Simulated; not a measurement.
**Coordination and ³³S quadrupole coupling in Li6PS5I**

Cell: a Materials Project structure (computed, not necessarily an observed phase), atoms as given.

```cif
data_Li6PS5I
_symmetry_space_group_name_H-M 'F-43m'
_symmetry_Int_Tables_number 216
_cell_length_a 10.3530
_cell_length_b 10.3530
_cell_length_c 10.3530
_cell_angle_alpha 90.000
_cell_angle_beta 90.000
_cell_angle_gamma 90.000
loop_
_atom_site_label
_atom_site_type_symbol
_atom_site_symmetry_multiplicity
_atom_site_Wyckoff_symbol
_atom_site_fract_x
_atom_site_fract_y
_atom_site_fract_z
Li Li 24 g 0.7500 0.2500 0.9767
P P 4 b 0.5000 0.5000 0.5000
S8 S 16 e 0.6148 0.6148 0.6148
S12 S 4 c 0.7500 0.2500 0.7500
I I 4 a 0.0000 0.0000 0.0000
```

One atom of each set is listed; the run and its k-mesh use a cell of 13 atoms with edges of 7.32, 7.32, 7.32 Å.

The numbers come from a DFT calculation (r2SCAN, plane waves and PAW, scalar-relativistic, 500 eV cutoff, Γ-centred 5×5×5 k-points, Fermi–Dirac smearing 0.02 eV).

Q(³³S) = -69.40 mb.

Task: Rank these S sites by |C_Q|, smallest first.
A. S8: 1 P at 2.06 Å, 3 Li at 2.44 Å
B. S12: 6 Li at 2.35 Å

Result: B (0 MHz, η = –), A (34.2 MHz, η = 0.00).

An axis of threefold or higher order runs through S8, so V_zz lies along it and η is zero. S12 sits on a cubic site, where every gradient vanishes.

The run behind this (13 atoms in its input) took 36 s of wall time on one thread of Arm Neoverse V2. Command: `dft run input.yaml --threads 1 --pin off --max-ram 2560MiB --backend cpu --events-out ev --progress --plain --runs-dir out`. The host was shared with other jobs. The program was a development build.
